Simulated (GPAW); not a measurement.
# ZrRu (Pm-3m) in GPAW: convergence with convergence criteria

Aim: find how far convergence criteria must go before the results for ZrRu settle, at PBE. This setting moves, with any that are tied to it; all else stays.

All numbers are computed with GPAW 26.7.0; they aren't measurements. Logs are shortened: lines on timing, memory, paths and dates and some standing lists are left out, and cuts for length are marked. The log counts tension as positive stress, the text compression.

### 1 Starting point

It takes space group Pm-3m (No. 221, cubic). Conventional cell: a = 3.253 Å, b = 3.253 Å, c = 3.253 Å, α = 90.00°, β = 90.00°, γ = 90.00°. Ru (site symmetry m-3m) has 8 Zr at 2.82 Å as nearest neighbours. Zr (site symmetry m-3m) has 8 Ru at 2.82 Å as nearest neighbours.

### 2 With convergence criteria density=0.001 energy=0.01 eigenstates=0.0001

run.py reads:

```python
from ase.dft.bandgap import bandgap
from ase.io import read, write
from ase.units import GPa
from gpaw import GPAW, PW

atoms = read('ZrRu.xyz')

calc = GPAW(mode=PW(600),
            xc='PBE',
            kpts={'size': (8, 8, 8), 'gamma': True},
            occupations={'name': 'fermi-dirac', 'width': 0.05},
            nbands=27,
            convergence={'density': 0.001, 'energy': 0.01, 'eigenstates': 0.0001},
            maxiter=100,
            txt='gpaw.txt')
atoms.calc = calc
energy = atoms.get_potential_energy()
forces = atoms.get_forces()
stress = atoms.get_stress()
calc.write('gs.gpw')
write('result.traj', atoms)
print(f'Energy: {energy:.6f} eV')
print('Forces (eV/A):')
print(forces.round(4))
print('Stress (GPa):', (stress / GPa).round(3))
print('Fermi level:', round(calc.get_fermi_level(), 4), 'eV')
print(f'Gap: {bandgap(calc)[0]:.4f} eV, direct: {bandgap(calc, direct=True)[0]:.4f} eV')
```

ZrRu.xyz reads:

```xyz
2
Lattice="3.2530000000 0.0000000000 0.0000000000 0.0000000000 3.2530000000 0.0000000000 0.0000000000 0.0000000000 3.2530000000" Properties=species:S:1:pos:R:3 pbc="T T T"
Ru     0.0000000000      0.0000000000      0.0000000000
Zr     1.6265000000      1.6265000000      1.6265000000
```

Potentials or basis: GPAW PAW data sets (gpaw-data 1.2.1), pw.

On the command line:

```sh
> OMP_NUM_THREADS=1 python run.py
```

gpaw.txt:

```text
__  _  _
 | _ |_)|_||  |
 |__||  | ||/\| - 26.7.0

Input parameters:
  mode=PW(ecut=600.0),
  convergence={'density': 0.001, 'energy': 0.01, 'eigenstates': 0.0001},
  kpts=MonkhorstPack(size=(8, 8, 8), gamma=True),
  maxiter=100,
  nbands=27,
  occupations=Occupations(name='fermi-dirac', width=0.05),
  xc=XC(name='PBE')

Diagonalizing LCAO Hamiltonian
Converting LCAO to pw mode
   .-------.
  /|       |
 * |       |
 | |  Zr   |
 | .-------.
 |/       /
 Ru------*

Atoms  # Å, Bohr magnetons
|   | symbol |        x |        y |        z |    initial magnetic moments |
|---|--------|----------|----------|----------|-----------------------------|
| 0 |     Ru | 0.000000 | 0.000000 | 0.000000 | ( 0.0000,  0.0000,  0.0000) |
| 1 |     Zr | 1.626500 | 1.626500 | 1.626500 | ( 0.0000,  0.0000,  0.0000) |

Unit cell  # Å
| periodic |        x |        y |        z |  lengths |    angles |
|----------|----------|----------|----------|----------|-----------|
|      yes | 3.253000 | 0.000000 | 0.000000 | 3.253000 | 90.000000 |
|      yes | 0.000000 | 3.253000 | 0.000000 | 3.253000 | 90.000000 |
|      yes | 0.000000 | 0.000000 | 3.253000 | 3.253000 | 90.000000 |

Number of symmetries: 48
Symmetry operations  # r_c * U_cc + t_c -> r_c
|    | kind |            matrix            |
|----|------|------------------------------|
|  0 |  E   |  1, 0, 0,  0, 1, 0,  0, 0, 1 |
|  1 |  σ   |  1, 0, 0,  0, 1, 0,  0, 0,-1 |
|  2 |  σ   |  1, 0, 0,  0, 0, 1,  0, 1, 0 |
|  3 |  C4  |  1, 0, 0,  0, 0, 1,  0,-1, 0 |
|  4 |  C4  |  1, 0, 0,  0, 0,-1,  0, 1, 0 |
|  5 |  σ   |  1, 0, 0,  0, 0,-1,  0,-1, 0 |
|  6 |  σ   |  1, 0, 0,  0,-1, 0,  0, 0, 1 |
|  7 |  C2  |  1, 0, 0,  0,-1, 0,  0, 0,-1 |
|  8 |  σ   |  0, 1, 0,  1, 0, 0,  0, 0, 1 |
|  9 |  C2  |  0, 1, 0,  1, 0, 0,  0, 0,-1 |
| 10 |  C3  |  0, 1, 0,  0, 0, 1,  1, 0, 0 |
| 11 |  S6  |  0, 1, 0,  0, 0, 1, -1, 0, 0 |
| 12 |  S6  |  0, 1, 0,  0, 0,-1,  1, 0, 0 |
| 13 |  C3  |  0, 1, 0,  0, 0,-1, -1, 0, 0 |
| 14 |  C4  |  0, 1, 0, -1, 0, 0,  0, 0, 1 |
| 15 |  S4  |  0, 1, 0, -1, 0, 0,  0, 0,-1 |
| 16 |  C3  |  0, 0, 1,  1, 0, 0,  0, 1, 0 |
| 17 |  S6  |  0, 0, 1,  1, 0, 0,  0,-1, 0 |
| 18 |  σ   |  0, 0, 1,  0, 1, 0,  1, 0, 0 |
[... 137 lines left out ...]
  Maximum mixing coefficient: 0.75
  Old densities: 10
  SVD Regularization: 0.005
  Good broyden scale: 1.0
  Trust region scale: 1.0
  Backstep threshold: 4.0
  History deletion threshold: 6.0
  Fourier metric: weight=20.0, sigma=0.015

occupation numbers:
  Fermi-Dirac:
    width: 0.0500  # eV

poisson solver:
  ecut: 4800.0  # eV

xc functional:
  name: PBE with 2 nearest neighbor stencil

convergence criteria:
- Maximum integral of absolute [dens]ity change: 0.001 electrons / valence electron
- Maximum [total energy] change in last 3 cyles: 0.01 eV / valence electron
- Maximum integral of absolute [eigenst]ate change: 0.0001 eV^2 / valence electron
maximum number of iterations: 100

SCF iterations
|iter     | |      energy | eigst |  dens |
|---------|-|-------------|-------|-------|
|iter:   1| |  -19.480540 | +0.24 |       |
|iter:   2| |  -18.940175 | -2.16 | -1.06 |
|iter:   3| |  -18.284607 | -1.99 | -1.16 |
|iter:   4| |  -18.183558 | -2.41 | -1.51 |
|iter:   5| |  -18.171119c| -3.04 | -1.81 |
|iter:   6| |  -18.173599c| -3.70 | -2.23 |
|iter:   7| |  -18.172690c| -4.83c| -2.57 |
|iter:   8| |  -18.172680c| -5.48c| -3.57c|

Converged in 8 steps
Energy contributions relative to reference atoms: (reference = -221138.696218)

Energy contributions:
  Kinetic:           2.671440
  Coulomb:          -6.761629
  Zero:              0.148631
  External:          0.000000
  Xc:              -14.227336
  Entropy:          -0.007573
  Spinorbit:         0.000000
  ----------------------------
  Free energy:     -18.176467
  Extrapolated:    -18.172680

dipole moment: (-11.317843, -11.317843, -11.317843)  # |e|*Ang

Fermi level: 11.884
Eigenvalues  # (at kpt = [0.000, 0.000, 0.000])
| band index |      eig [eV] | occ [0-2] |
|------------|---------------|-----------|
|          0 |       -60.726 |     2.000 |
|        ... |               |           |
|          6 |       -14.897 |     2.000 |
|          7 |       -14.897 |     2.000 |
|          8 |         5.095 |     2.000 |
|          9 |         7.024 |     2.000 |
|         10 |         7.024 |     2.000 |
|         11 |        10.206 |     2.000 |
[... 8 lines left out ...]
|         20 |        20.334 |     0.000 |
|         21 |        20.334 |     0.000 |
|        ... |               |           |
|         26 |        30.750 |     0.000 |

No gap
No difference between direct/indirect transitions

Forces  # eV/Ang
|        x |        y |       z |
|----------|----------|---------|
| -0.00000 | -0.00000 | 0.00000 |  # Ru   0
|  0.00000 |  0.00000 | 0.00000 |  # Zr   1

Stress tensor  # eV/Ang^3
|         x |         y |         z |
|-----------|-----------|-----------|
| -0.012087 |  0.000000 |  0.000000 |
|  0.000000 | -0.012087 |  0.000000 |
|  0.000000 |  0.000000 | -0.012087 |

# Writing to gs.gpw (mode='')
```

stdout:

```text
Energy: -18.172680 eV
Forces (eV/A):
[[-0. -0.  0.]
 [ 0.  0.  0.]]
Stress (GPa): [-1.937 -1.937 -1.937  0.     0.     0.   ]
Fermi level: 11.8836 eV
Gap: 0.0000 eV, direct: 0.0000 eV
```

Wall time 14 s (1 thread of Arm Neoverse V1, shared host); peak memory 0.16 GiB.

What came out:

- Free energy: -18.1765 eV
- Pressure: 1.9 GPa
- Band gap on the k mesh: none (metal or under the smearing width)

### 3 With convergence criteria default

run.py: that of step 2 with these lines changed.

```diff
@@ -12,3 +12,2 @@
             nbands=27,
-            convergence={'density': 0.001, 'energy': 0.01, 'eigenstates': 0.0001},
             maxiter=100,
```

ZrRu.xyz is that of step 2.

Potentials or basis: GPAW PAW data sets (gpaw-data 1.2.1), pw.

On the command line:

```sh
> OMP_NUM_THREADS=1 python run.py
```

Run time: 17 s. Hardware: 1 thread of Arm Neoverse V1, shared host; peak memory 0.16 GiB.

It converged, with:

* Free energy: -18.1765 eV
* Pressure: 2.0 GPa
* Band gap on the k mesh: none (metal or under the smearing width)

### 4 With convergence criteria density=1e-05 energy=1e-05

run.py: that of step 3 with these lines changed.

```diff
@@ -12,2 +12,3 @@
             nbands=27,
+            convergence={'density': 1e-05, 'energy': 1e-05},
             maxiter=100,
```

ZrRu.xyz is that of step 3.

On the command line:

```sh
> OMP_NUM_THREADS=1 python run.py
```

Wall time 18 s (1 thread of Arm Neoverse V1, shared host); peak memory 0.16 GiB.

The run converged. Its results:

| Property | Result |
| --- | --- |
| Free energy | -18.1765 eV |
| Pressure | 2.0 GPa |
| Band gap on the k mesh | none (metal or under the smearing width) |

### 5 With convergence criteria density=1e-05 forces=0.0001

run.py: that of step 4 with these lines changed.

```diff
@@ -12,3 +12,3 @@
             nbands=27,
-            convergence={'density': 1e-05, 'energy': 1e-05},
+            convergence={'density': 1e-05, 'forces': 0.0001},
             maxiter=100,
```

ZrRu.xyz is that of step 4.

On the command line:

```sh
> OMP_NUM_THREADS=1 python run.py
```

Run time: 18 s. Hardware: 1 thread of Arm Neoverse V1, shared host; peak memory 0.16 GiB.

It converged, with:

| Property | Result |
| --- | --- |
| Free energy | -18.1765 eV |
| Pressure | 2.0 GPa |
| Band gap on the k mesh | none (metal or under the smearing width) |

### 6 With convergence criteria density=1e-06 energy=1e-06 eigenstates=1e-10

run.py: that of step 5 with these lines changed.

```diff
@@ -12,3 +12,3 @@
             nbands=27,
-            convergence={'density': 1e-05, 'forces': 0.0001},
+            convergence={'density': 1e-06, 'energy': 1e-06, 'eigenstates': 1e-10},
             maxiter=100,
```

ZrRu.xyz is that of step 5.

Potentials or basis: GPAW PAW data sets (gpaw-data 1.2.1), pw.

On the command line:

```sh
> OMP_NUM_THREADS=1 python run.py
```

Wall time 20 s (1 thread of Arm Neoverse V1, shared host); peak memory 0.16 GiB.

The run converged. Its results:

```yaml
Free_energy: -18.1765 eV
Pressure: 2.0 GPa
Band_gap_on_the_k_mesh: none (metal or under the smearing width)
```

### 7 Result

| convergence criteria | energy less the tightest run, at zero smearing (meV/atom) | pressure (GPa) | SCF cycles | CPU time (s) | peak memory (GiB) |
| --- | --- | --- | --- | --- | --- |
| density=0.001 energy=0.01 eigenstates=0.0001 | 0.00 | 1.94 | 8 | 14 | 0.16 |
| default | 0.00 | 1.99 | 9 | 17 | 0.16 |
| density=1e-05 energy=1e-05 | 0.00 | 2.00 | 10 | 18 | 0.16 |
| density=1e-05 forces=0.0001 | 0.00 | 2.00 | 11 | 18 | 0.16 |
| density=1e-06 energy=1e-06 eigenstates=1e-10 | 0.00 | 2.00 | 12 | 20 | 0.16 |

Against the tightest run, the energy stays within 1 meV/atom from density=0.001 energy=0.01 eigenstates=0.0001 on; the pressure stays within 0.1 GPa from density=0.001 energy=0.01 eigenstates=0.0001 on. The tightest run that finished is the yardstick and may itself not be fully converged.
